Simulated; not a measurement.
YbGe2Ru2:

```
Yb Ru Ge
1.0
    -2.10150    2.10150    4.88150
     2.10150   -2.10150    4.88150
     2.10150    2.10150   -4.88150
Yb Ru Ge
1 2 2
Direct
  0.00000 0.00000 0.00000
  0.25000 0.75000 0.50000
  0.75000 0.25000 0.50000
  0.62500 0.62500 0.00000
  0.37500 0.37500 0.00000
```

* Program: an electronic-structure code
* Task: relaxation of cell and atoms
* Functional: LDA
* Potentials or basis: built-in PAW
* Cutoff: 420 eV (not typed: the program's choice for these potentials)
* k mesh: 9 × 9 × 9
* Occupations: fermi-dirac, width 0.05 eV
* Spin: collinear spin, ferromagnetic start
* Starting moments: [1.0, 1.0, 1.0, 0.0, 0.0] μB

At the start: volume 17.25 Å³/atom.

Problem. Where does the relaxation end?

Solution. It ends after 6 steps and the volume is 16.90 Å³/atom (-2.0 %); space group I4/mmm (No. 139, to 0.05 Å); moment 0.00 μB per cell.

The path:
```tsv
step	energy change (eV)	largest force (eV/Å)	volume (Å³)
1	0.0000	0.9247	86.23
2	-0.0600	0.0498	83.40
3	-0.0660	0.0012	84.69
4	-0.0664	0.0102	84.51
5	-0.0664	0.0013	84.51
6	-0.0660	0.0011	84.51
```

Final structure:
```xyz
5
Lattice="-2.0739 2.0739 4.9124 2.0739 -2.0739 4.9124 2.0739 2.0739 -4.9124" Properties=species:S:1:pos:R:3 pbc="T T T"
Yb    0.0000    0.0000    0.0000
Ru    2.0739    0.0000    2.4562
Ru    0.0000    2.0739    2.4562
Ge    0.0000    0.0000    6.1696
Ge    0.0000    0.0000    3.6552
```

Caveat: the plane-wave basis is chosen anew once the cell has moved, so the energies of steps on either side of that aren't comparable; without U or exact exchange the f levels are misplaced, which can close gaps and shift moments and volumes; the PAW data sets come from PBE, with cores solved anew for the run's functional, which leaves a small shift of forces and pressure; the starting moments weren't kept.

Timing: a run of the LDA cell relaxation behind this (5 atoms in its input) took 10 min of wall time on 2 threads of AMD EPYC 7571, with a peak memory of 0.81 GiB. Command: `dft run input.yaml --threads 2 --pin off --max-ram 5632MiB --backend cpu --events-out ev --progress --plain --runs-dir out`. The host was shared with other jobs. The program was a development build.
